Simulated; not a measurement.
**Computed properties of Sr₂N**

```
Sr N
1.0
     1.92043    1.10876    6.99850
    -1.92043    1.10876    6.99850
     0.00000   -2.21752    6.99850
Sr N
2 1
Direct
  0.26830 0.26830 0.26830
  0.73170 0.73170 0.73170
  0.00000 0.00000 0.00000
```

Atom numbers follow the list: Sr1, Sr2, N3.

Structure from Materials Project entry mp-1245 (possibly hypothetical), not relaxed further.

Methods: DFT, r2SCAN, all-electron LAPW, scalar-relativistic; DFT, r2SCAN, PAW with the program's default frozen-core files, scalar-relativistic.

For LAPW: a Γ-centred 11×11×11 k mesh, Fermi–Dirac smearing of 0.03 eV, basis error target 1 meV/atom, no spin polarisation. PAW takes a cutoff of 500 eV at this cell (files made with PBE, cores remade for this functional). The runs share mesh, smearing and spin set-up. Values come from LAPW unless marked.

```json
{"Pressure at this cell": "-1.8 kbar", "Band gap": "none: with an odd electron count and no spin polarisation the bands can't all be full, a metal in this set-up (spin order or a larger cell could open a gap)", "Stress xx, yy, zz (compression positive)": "-0.22, -0.22, -0.10 GPa", "Largest force": "0.058 eV/Å on Sr1", "Density of states at the Fermi level (0.2 eV bin)": "0.90 states/eV per cell", "Löwdin charges (with 0.79 e of the cell spilling out of the atomic basis, so their sizes and signs hang on that basis)": "Sr1 1.30, N3 -1.82 e", "Bader charges (from the PAW run)": "Sr1 +1.01, N3 -2.02 e", "Volume per atom": "29.80 Å³"}
```

Cost: of two timed runs behind this (inputs of 3 atoms), the shorter needed 69 s of wall time and the longer 2.3 min, on one thread (processor not recorded). The program was a development build.
